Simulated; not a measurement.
SiO$_{2}$: a faulty run and its cure

Someone meant to compute SiO$_{2}$ with r2SCAN, plane waves and PAW and wrote this input.

```yaml
crystal:
  lattice:
    - [-2.37405, 2.37405, 3.744]
    - [2.37405, -2.37405, 3.744]
    - [2.37405, 2.37405, -3.744]
  atoms:
    - { symbol: Si, position: [0.0631983414, -0.0280787567, 0.0075990068] }
    - { symbol: Si, position: [0.7884318319, 0.2446799056, 0.4990324097] }
    - { symbol: O, position: [1.0096355133, 0.6121395703, 0.8803777446] }
    - { symbol: O, position: [0.3663230603, 0.2477933503, 0.3383947762] }
    - { symbol: O, position: [0.7372208091, 0.0926166805, 0.1383262668] }
    - { symbol: O, position: [0.9022219479, 0.0405006605, 0.7109561984] }
basis:
  ecutwfc: 500
kpoints:
  mp_grid: { grid: [6, 6, 6] }
hamiltonian:
  xc: r2scan
scf:
  occupations: { method: gaussian, width: 0.02 }
output:
  forces: true
  stress: true
  eigenvalues: true
relax:
  adjacent_minimum: "off"
  f_tol: 0.005
  max_steps: 3
  cell: { stress_tol: 0.05 }
```

Command:

```bash
dft run input.yaml --threads 1 --pin off --max-ram 2560MiB --backend cpu --events-out ev --progress --plain --runs-dir out
```

The program printed (HF is the Harris–Foulkes energy, dr2 the density residual in eV):

```text
PAW frozen core: Si, regenerated for the run's functional (the file was generated under x = pbe(κ = 0.804, μ = 0.2195), c = pbe(β = 0.0667))
PAW frozen core: O, regenerated for the run's functional (the file was generated under x = pbe(κ = 0.804, μ = 0.2195), c = pbe(β = 0.0667))
Initial density: superposition of atomic densities, corrected by the library's trained network
SCF iter   1: HF=-3555.857332 eV  Δρ=7.48e-3  dr2=4.57e-2  dr2_τ=7.19e-1
SCF iter   2: HF=-3556.021495 eV  Δρ=4.75e-3  dr2=7.23e-3  dr2_τ=1.67e-3
SCF iter   3: HF=-3556.021239 eV  Δρ=1.77e-3  dr2=1.37e-3  dr2_τ=1.64e-4
SCF iter   4: HF=-3556.021223 eV  Δρ=6.95e-4  dr2=3.24e-4  dr2_τ=4.83e-5
   ...
SCF 1 converged in 7 iterations: F = -3556.021133 eV  dr2 = 6.38e-8
relax step   1: F+E_penalty+E_count = -3556.02113317 eV  Δ(F+E_penalty+E_count) = +0.000e0 eV  max|allowed force component| = 1.182e1 eV/Å  Δτ_max = 0.0000 Å  P = +22.477 GPa  Ω = 84.406 Å³  (7 SCF iters, dr2 threshold 1.00e-7 eV, accepted)
Crystal: 6 atoms, lattice volume = 86.837 Å³
Basis set: ecut = 500 eV, 2217 PW (Γ), exchange–correlation on 160×160×160 points (64 copies of the dense FFT grid, shifted against one another)
Initial density: handed on by an earlier stage of this run
SCF 2 converged in 7 iterations: F = -3558.106145 eV  dr2 = 2.10e-7
relax step   2: F+E_penalty+E_count = -3558.10614510 eV  Δ(F+E_penalty+E_count) = -2.085e0 eV  max|allowed force component| = 6.106e0 eV/Å  Δτ_max = 0.0758 Å  P = +8.279 GPa  Ω = 86.837 Å³  energy of the carried Pulay correction = -9.093e-4 eV  (7 SCF iters, dr2 threshold 6.00e-7 eV, accepted)
Crystal: 6 atoms, lattice volume = 89.089 Å³
Basis set: ecut = 500 eV, 2245 PW (Γ), exchange–correlation on 160×160×160 points (64 copies of the dense FFT grid, shifted against one another)
SCF iter   9: HF=-3559.925591 eV  Δρ=1.80e-6  dr2=1.99e-9  dr2_τ=3.04e-10
SCF iter  10: HF=-3559.925591 eV  Δρ=5.09e-7  dr2=1.20e-10  dr2_τ=2.53e-11
SCF iter  11: F=-3559.925591 eV  HF=-3559.925591 eV  Δρ=1.79e-7  dr2=1.09e-11  dr2_τ=2.40e-12
SCF 3 converged in 11 iterations: F = -3559.925591 eV  dr2 = 1.09e-11
relax step   3: F+E_penalty+E_count = -3559.92559087 eV  Δ(F+E_penalty+E_count) = -1.819e0 eV  max|allowed force component| = 1.875e0 eV/Å  Δτ_max = 0.2000 Å  P = +3.828 GPa  Ω = 89.089 Å³  energy of the carried Pulay correction = -1.729e-3 eV  (11 SCF iters, accepted)
Step failed. What follows is not a result of the run: it is the report of the last solve that finished, which converged after 11 SCF iterations.
Free energy (F): -3559.925591 eV
E sigma→0 (E₀):  -3559.925591 eV
Fermi energy:    3.754721 eV
--- Forces (eV/Å), atoms counted from 1 ---
  atom   1  Si     1.08549162    -0.72069396    -0.85790491
  atom   2  Si     1.60417125     0.08186008    -1.87538013
  atom   3  O     -0.58676114     0.32791140     0.64039992
  atom   4  O     -0.08785749     1.17221786     0.49174164
  atom   5  O     -1.04900483     0.07971291     1.05313234
  atom   6  O     -0.96603583    -0.94099608     0.54801581
--- Stress (GPa, compression-positive) ---
        4.513707       1.839813      -0.003305
        1.839826       3.778223      -0.099428
       -0.003303      -0.099436       3.019267
  P = ⅓ Tr σ = 3.7704 GPa (37.704 kbar)
```

Question: Which fault does the input hold?
A. A relaxation cut at too few steps
B. An unconverged density accepted at the iteration limit
C. Spin-orbit coupling without non-collinear spin
D. A Hubbard U on a species that isn't in the cell
E. Lattice vectors converted from bohr twice

Answer: A. Forces or stress still stood over their tolerances at the last step allowed. The cure is more steps.

Fix:

```diff
 relax:
-  max_steps: 3
+  max_steps: 100
```

Result of the mended run: a gap on the mesh of 6.55 eV, a pressure of -0.01 GPa.

The mended run took 3 min on 1 thread of Intel(R) Xeon(R) 6975P-C (Granite Rapids), with other jobs on the host, peak memory 0.7 GiB.

This form isn't the usual stable structure of the compound.